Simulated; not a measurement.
Calculated quadrupolar parameters for LiTi₂P₃O₁₂

The cell is a computed structure from the Materials Project (it need not be an observed phase), taken as it stands.

```cif
data_LiTi2P3O12
_symmetry_space_group_name_H-M 'R-3c:H'
_symmetry_Int_Tables_number 167
_cell_length_a 8.6227
_cell_length_b 8.6227
_cell_length_c 21.0816
_cell_angle_alpha 90.000
_cell_angle_beta 90.000
_cell_angle_gamma 120.000
loop_
_atom_site_label
_atom_site_type_symbol
_atom_site_symmetry_multiplicity
_atom_site_Wyckoff_symbol
_atom_site_fract_x
_atom_site_fract_y
_atom_site_fract_z
Li Li 6 b 0.0000 0.0000 0.0000
Ti Ti 12 c 0.0000 0.0000 0.1415
P P 18 e 0.9572 0.6239 0.5833
O13 O 36 f 0.8117 0.9973 0.1903
O14 O 36 f 0.8354 0.0239 0.5804
```

One atom of each set is listed; the run and its k-mesh use a cell of 36 atoms with edges of 8.61, 8.61, 8.61 Å.

Method: Kohn–Sham DFT, PBE, plane waves and PAW, scalar-relativistic, 420 eV cutoff, Γ-centred 3×3×3 k-points, Fermi–Dirac smearing 0.02 eV.

V_zz is the principal component of the electric field gradient with the largest magnitude, η = (V_xx − V_yy)/V_zz and C_Q = eQV_zz/h.

⁶Li: I = 1, Q = -0.8080 mb; Ti-47: I = 5/2, Q = 302.0 mb; 17O: I = 5/2, Q = -25.58 mb. Nuclear quadrupole moments: year-2017 set (Pyykkö).

```tsv
site	atoms	first shell	V_xx, V_yy, V_zz (10²¹ V/m²)	η	C_Q (MHz)
Li	2	6 O at 2.29 Å	0.011, 0.011, -0.022	0.00	0.000
Ti	4	6 O at 1.91–2.00 Å	-0.037, -0.037, 0.073	0.00	0.534
P	6	4 O at 1.54 Å	-0.58, -0.68, 1.27	0.08	–
O13	12	1 P at 1.54 Å, 1 Ti at 1.91 Å, angle 158°	-4.65, -5.16, 9.81	0.05	-6.07
O14	12	1 P at 1.54 Å, 1 Ti at 2.00 Å; also 1 Li at 2.29 Å	-3.14, -6.43, 9.57	0.34	-5.92
```

An axis of threefold or higher order runs through Li and Ti, so V_zz lies along it and η is zero. At O13 and O14 V_zz points along the shorter of its two bonds, to P (within 6°) in each case.

P has no stable isotope with a ground-state quadrupole moment in the table, so no C_Q is given.

Timing: a run of the calculation behind this (36 atoms in its input) took 33 s on one thread of Intel Xeon 6975P-C (Granite Rapids). The command was `dft run input.yaml --threads 1 --pin off --max-ram 2560MiB --backend cpu --events-out ev --progress --plain --runs-dir out`. The host was shared, so the time is rough. The program was a development build.
